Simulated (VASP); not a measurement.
# CsH (Pm-3m) in VASP: a series of runs

The runs below take CsH through single point, with PBE.

Program: VASP 6.6.1. These are calculated values, not measurements. Logs are shortened: lines on timing, memory, paths and dates and some standing lists are left out, and cuts for length are marked.

## 1. Starting point

It takes space group Pm-3m (No. 221, cubic). Conventional cell: a = 3.818 Å, b = 3.818 Å, c = 3.818 Å, α = 90.00°, β = 90.00°, γ = 90.00°. Cs (site symmetry m-3m) is surrounded by 8 H at 3.31 Å. H (site symmetry m-3m) has 8 Cs at 3.31 Å as nearest neighbours.

The cell comes from a database or a generator and needn't be the stable form of this composition.

## 2. Single point, PBE (volume scaled by 1.06)

Input file INCAR:

```
  ALGO = Normal
  EDIFF = 1E-6
  ENCUT = 520
  GGA = PE
  ISIF = 2
  ISMEAR = -1
  LASPH = T
  LCHARG = F
  LREAL = F
  LWAVE = F
  NBANDS = 12
  NELM = 80
  PREC = Accurate
  SIGMA = 0.05
```

Input file KPOINTS:

```
k-points
0
Gamma
  7 7 7
```

Input file POSCAR:

```
CsH
1.0
    3.8932983086      0.0000000000      0.0000000000
    0.0000000000      3.8932983086      0.0000000000
    0.0000000000      0.0000000000      3.8932983086
Cs H
1 1
Direct
    0.0000000000      0.0000000000      0.0000000000
    0.5000000000      0.5000000000      0.5000000000
```

Potentials or basis: VASP PAW PBE potentials, release 64 (Cs_sv, H).

Command:

```bash
> cat potpaw_PBE.64/Cs_sv/POTCAR potpaw_PBE.64/H/POTCAR > POTCAR
> mpirun -np 1 vasp_std > vasp.out
```

OUTCAR:

```text
EDIFF = 1E-6
   ENCUT = 520
   GGA = PE
   ISIF = 2
   ISMEAR = -1
   LASPH = T
   LREAL = F
   NELM = 80
   PREC = Accurate

 ion  position               nearest neighbor table
   1  0.000  0.000  0.000-
   2  0.500  0.500  0.500-

  LATTYP: Found a simple cubic cell.
 ALAT       =     3.8932983086

  Lattice vectors:

 A1 = (   3.8932983086,   0.0000000000,   0.0000000000)
 A2 = (   0.0000000000,   3.8932983086,   0.0000000000)
 A3 = (   0.0000000000,   0.0000000000,   3.8932983086)

Analysis of symmetry for initial positions (statically):
=====================================================================
 Subroutine PRICEL returns:
 Original cell was already a primitive cell.

 Routine SETGRP: Setting up the symmetry group for a
 simple cubic supercell.

 Subroutine GETGRP returns: Found 48 space group operations
 (whereof 48 operations were pure point group operations)
 out of a pool of 48 trial point group operations.

The static configuration has the point symmetry O_h .

Analysis of symmetry for dynamics (positions and initial velocities):
=====================================================================
 Subroutine PRICEL returns:
 Original cell was already a primitive cell.

 Routine SETGRP: Setting up the symmetry group for a
 simple cubic supercell.

 Subroutine GETGRP returns: Found 48 space group operations
 (whereof 48 operations were pure point group operations)
 out of a pool of 48 trial point group operations.

The dynamic configuration has the point symmetry O_h .

 Subroutine INISYM returns: Found 48 space group operations
 (whereof 48 operations are pure point group operations),
 and found     1 'primitive' translations

----------------------------------------------------------------------------------------

                                     Primitive cell

  volume of cell :      59.0137

  direct lattice vectors                    reciprocal lattice vectors
     3.893298309  0.000000000  0.000000000     0.256851626  0.000000000  0.000000000
     0.000000000  3.893298309  0.000000000     0.000000000  0.256851626  0.000000000
     0.000000000  0.000000000  3.893298309     0.000000000  0.000000000  0.256851626

  length of vectors
     3.893298309  3.893298309  3.893298309     0.256851626  0.256851626  0.256851626

  position of ions in fractional coordinates (direct lattice)
     0.000000000  0.000000000  0.000000000
     0.500000000  0.500000000  0.500000000

  ion indices of the primitive-cell ions
   primitive index   ion index
                 1           1
                 2           2

----------------------------------------------------------------------------------------

 KPOINTS: k-points

Automatic generation of k-mesh.
 Grid dimensions read from file:
 generate k-points for:    7    7    7

 Generating k-lattice:

  Cartesian coordinates                     Fractional coordinates (reciprocal lattice)
     0.036693089  0.000000000  0.000000000     0.142857143  0.000000000  0.000000000
     0.000000000  0.036693089  0.000000000     0.000000000  0.142857143  0.000000000
     0.000000000  0.000000000  0.036693089     0.000000000  0.000000000  0.142857143

  Length of vectors
     0.036693089  0.036693089  0.036693089

  Shift w.r.t. Gamma in fractional coordinates (k-lattice)
     0.000000000  0.000000000  0.000000000

 Subroutine IBZKPT returns following result:
 ===========================================

 Found     20 irreducible k-points:

 Following reciprocal coordinates:
            Coordinates               Weight
  0.000000  0.000000  0.000000      1.000000
  0.142857  0.000000  0.000000      6.000000
  0.285714  0.000000  0.000000      6.000000
  0.428571  0.000000  0.000000      6.000000
  0.142857  0.142857  0.000000     12.000000
  0.285714  0.142857  0.000000     24.000000
[... 12 lines left out ...]
  0.428571  0.428571  0.285714     24.000000
  0.428571  0.428571  0.428571      8.000000
   k-points           NKPTS =     20   k-points in BZ     NKDIM =     20   number of bands    NBANDS=     12
   number of dos      NEDOS =    301   number of ions     NIONS =      2
   total plane-waves  NPLWV =  27000
   dimension x,y,z NGX =    30 NGY =   30 NGZ =   30
   dimension x,y,z NGXF=    60 NGYF=   60 NGZF=   60
   ions per type =               1   1
   NGX,Y,Z   is equivalent  to a cutoff of  12.81, 12.81, 12.81 a.u.
   NGXF,Y,Z  is equivalent  to a cutoff of  25.62, 25.62, 25.62 a.u.
 SYSTEM =  unknown system
   PREC   = accura    normal or accurate (medium, high low for compatibility)
   ISTART =      0    job   : 0-new  1-cont  2-samecut
   ICHARG =      2    charge: 1-file 2-atom 10-const
   ISPIN  =      1    spin polarized calculation?
   LNONCOLLINEAR =      F non collinear calculations
   LSORBIT =      F    spin-orbit coupling
   LASPH  =      T    aspherical Exc in radial PAW
   ENCUT  =  520.0 eV  38.22 Ry    6.18 a.u.   7.24  7.24  7.24*2*pi/ulx,y,z
   NELM   =     80;   NELMIN=  2; NELMDL= -5     # of ELM steps
   EDIFF  = 0.1E-05   stopping-criterion for ELM
   LREAL  =      F    real-space projection
   EDIFFG = 0.1E-04   stopping-criterion for IOM
   NSW    =      0    number of steps for IOM
   IBRION =     -1    ionic relax: 0-MD 1-quasi-New 2-CG
   NFREE  =      0    steps in history (QN), initial steepest desc. (CG)
   ISIF   =      2    stress and relaxation
   ISYM   =      2    0-nonsym 1-usesym 2-fastsym
   POTIM  = 0.5000    time-step for ionic-motion
   TEBEG  =    0.0;   TEEND  =   0.0 temperature during run
   PSTRESS=    0.0 pullay stress
   NELECT =      10.0000    total number of electrons
   NUPDOWN=      -1.0000    fix difference up-down
   EMIN   =  10.00;   EMAX   =-10.00  energy-range for DOS
   EFERMI =   0.00;   METHOD = LEGACY
   ISMEAR =    -1;   SIGMA  =   0.05  broadening in eV -4-tet -1-fermi 0-gaus
   EFERMI_NEDOS =   21; number of points for ismear=-14 and -15
   IALGO  =     38    algorithm
   IMIX   =      4    mixing-type and parameters
     AMIX     =   0.40;   BMIX     =  1.00
     AMIX_MAG =   1.60;   BMIX_MAG =  1.00
  volume/ion in A,a.u.               =      29.51       199.12
  Fermi-wavevector in a.u.,A,eV,Ry     =   0.905921  1.711943 11.166212  0.820693
  Thomas-Fermi vector in A             =   2.029547
   LORBIT       =      0    0 simple, 1 ext, 2 COOP (PROOUT), +10 PAW based schemes
   GGA     = PE    functional components
   LHFCALC =     F    Hartree Fock is set to
   AEXX    =    0.0000 exact exchange contribution
   IVDW    =     0    specifies the selected vdW correction
   LEPSILON=     F    determine dielectric tensor
   LRPA    =     F    only Hartree local field effects (RPA)
 non-spin polarized calculation
  energy-cutoff  :      520.00
  volume of cell :       59.01
 maximum number of plane-waves:      1600
 NGX is ok and might be reduce to    30
   NGX = 15   NGY = 15   NGZ = 15

 number of electron      10.0000000 magnetization

 Free energy of the ion-electron system (eV)
  ---------------------------------------------------
  ext. energy  EPLUGINS =         0.00000000
  ---------------------------------------------------
  free energy    TOTEN  =        -4.44655965 eV

  energy without entropy =       -4.44655965  energy(sigma->0) =       -4.44655965

 E-fermi :   1.2731     XC(G=0):  -7.7104

 val. band max:        0.2707370022   @ k =   0.4286   0.4286   0.4286
 cond. band min:       3.1678538995   @ k =   0.4286   0.0000   0.0000
 fundamental gap:      2.8971168973
 Fermi energy:         1.2730995971

 k-point     1 :       0.0000    0.0000    0.0000
  band No.  band energies     occupation
      1     -21.3846      2.00000
      2      -7.5645      2.00000
      3      -7.5645      2.00000
      4      -7.5645      2.00000
      5      -1.4349      2.00000
      6       3.8414      0.00000
      7       3.8414      0.00000
      8       7.1953      0.00000
      9       9.5279      0.00000
     10       9.5279      0.00000
     11       9.5279      0.00000
     12      10.5532      0.00000

 k-point     2 :       0.1429    0.0000    0.0000
  band No.  band energies     occupation
      1     -21.3613      2.00000
      2      -7.8521      2.00000
      3      -7.5404      2.00000
      4      -7.5404      2.00000
      5      -1.1595      2.00000
      6       3.9560      0.00000
      7       4.1638      0.00000
      8       6.8090      0.00000
      9       8.3777      0.00000
     10       8.3777      0.00000
     11       9.5962      0.00000
     12      10.9667      0.00000

 k-point     3 :       0.2857    0.0000    0.0000
  band No.  band energies     occupation
      1     -21.3080      2.00000
      2      -8.4174      2.00000
      3      -7.4853      2.00000
      4      -7.4853      2.00000
      5      -0.5375      2.00000
      6       3.9697      0.00000
      7       4.2481      0.00000
      8       7.1800      0.00000
      9       7.1800      0.00000
     10       7.5001      0.00000
     11       9.7599      0.00000
     12      11.1747      0.00000
[... 226 lines left out ...]
 k-point    19 :       0.4286    0.4286    0.2857
  band No.  band energies     occupation
      1     -21.0787      2.00000
      2      -8.4592      2.00000
      3      -8.4482      2.00000
      4      -8.0385      2.00000
      5      -0.0879      2.00000
      6       3.9446      0.00000
      7       4.1421      0.00000
      8       4.9711      0.00000
      9       7.4664      0.00000
     10       9.6717      0.00000
     11       9.8377      0.00000
     12      12.3146      0.00000

 k-point    20 :       0.4286    0.4286    0.4286
  band No.  band energies     occupation
      1     -21.0386      2.00000
      2      -8.3941      2.00000
      3      -8.3820      2.00000
      4      -8.3820      2.00000
      5       0.2707      2.00000
      6       3.4347      0.00000
      7       3.4347      0.00000
      8       3.8871      0.00000
      9      10.0058      0.00000
     10      10.0058      0.00000
     11      10.5402      0.00000
     12      13.1139      0.00000

------------------------ aborting loop because EDIFF is reached ----------------------------------------

  FORCE on cell =-STRESS in cart. coord.  units (eV):
  Direction    XX          YY          ZZ          XY          YZ          ZX
  --------------------------------------------------------------------------------------
  -------------------------------------------------------------------------------------
  Total       -0.1108953     -0.1108953     -0.1108953      0.0000000      0.0000000      0.0000000
  in kB       -3.0107210     -3.0107210     -3.0107210      0.0000000      0.0000000      0.0000000
  external PRESSURE =      -3.0107210 kB  Pullay stress =       0.0000000 kB

 VOLUME and BASIS-vectors are now :
 -----------------------------------------------------------------------------
  energy-cutoff  :      520.00
  volume of cell :       59.01
      direct lattice vectors                 reciprocal lattice vectors
     3.893298309  0.000000000  0.000000000     0.256851626  0.000000000  0.000000000
     0.000000000  3.893298309  0.000000000     0.000000000  0.256851626  0.000000000
     0.000000000  0.000000000  3.893298309     0.000000000  0.000000000  0.256851626

 POSITION                                       TOTAL-FORCE (eV/Angst)
 -----------------------------------------------------------------------------------
      0.00000      0.00000      0.00000         0.000000      0.000000      0.000000
      1.94665      1.94665      1.94665         0.000000      0.000000      0.000000
 -----------------------------------------------------------------------------------
    total drift:                               -0.000000      0.000000     -0.000000

  FREE ENERGIE OF THE ION-ELECTRON SYSTEM (eV)
  ---------------------------------------------------
  free  energy   TOTEN  =        -4.4465596466 eV

  energy  without entropy=       -4.4465596465  energy(sigma->0) =       -4.44655965
```

Wall time 17 s (1 thread of Intel Xeon Platinum 8259CL at 2.50GHz (Skylake/Cascade Lake), shared host); peak memory 0.17 GiB.

What came out:

| Property | Result |
| --- | --- |
| Free energy | -4.4466 eV |
| Pressure | -0.3 GPa |
| Band gap on the k mesh | 2.90 eV, indirect (least direct gap 3.10 eV) |

Caveat: spin-orbit coupling is left out, which moves the levels of the heavy elements; an odd mesh through Γ misses points on the zone boundary, where band edges often lie.

## 3. Single point, PBE (volume scaled by 0.94)

Input file INCAR:

```
SYSTEM = CsH
ALGO     = Normal         ! electronic algorithm
EDIFF    = 1E-6           ! SCF threshold, eV
ENCUT    = 520            ! plane-wave cutoff, eV
GGA      = PE             ! functional
ISIF     = 2              ! what is computed and relaxed
ISMEAR   = -1             ! smearing method
LASPH    = .TRUE.         ! aspherical terms in the spheres
LCHARG   = .FALSE.        ! write CHGCAR
LREAL    = .FALSE.        ! projectors in reciprocal space
LWAVE    = .FALSE.        ! write WAVECAR
NBANDS   = 12             ! bands
NELM     = 60             ! most SCF steps
PREC     = Accurate       ! precision mode
SIGMA    = 0.05           ! smearing width, eV
```

Input file KPOINTS:

```
k-points
0
G
  7 7 7
  0 0 0
```

Input file POSCAR:

```
CsH
1.0
    3.7404599632      0.0000000000      0.0000000000
    0.0000000000      3.7404599632      0.0000000000
    0.0000000000      0.0000000000      3.7404599632
Cs H
1 1
Direct
    0.0000000000      0.0000000000      0.0000000000
    0.5000000000      0.5000000000      0.5000000000
```

Potentials or basis: VASP PAW PBE potentials, release 64 (Cs_sv, H).

Command:

```bash
> cat potpaw_PBE.64/Cs_sv/POTCAR potpaw_PBE.64/H/POTCAR > POTCAR
> mpirun -np 1 vasp_std > vasp.out
```

Wall time 16 s (1 thread of Intel Xeon Platinum 8259CL at 2.50GHz (Skylake/Cascade Lake), shared host); peak memory 0.15 GiB.

The run converged. Its results:

```
Free energy            : -4.4265 eV
Pressure               : 1.4 GPa
Band gap on the k mesh : 3.18 eV, direct
```

Levels at points of the mesh, in eV from the valence-band top:
```
           k point  band 1  band 2  band 3  band 4  band 5  band 6  band 7  band 8  band 9  band 10
(0.00, 0.00, 0.00)  -21.51   -7.46   -7.46   -7.46   -1.73    3.64    3.64    7.94   10.07    10.07
```

Caveat: spin-orbit coupling is left out, which moves the levels of the heavy elements; an odd mesh through Γ misses points on the zone boundary, where band edges often lie.

(Continued in part 2 of 2.)
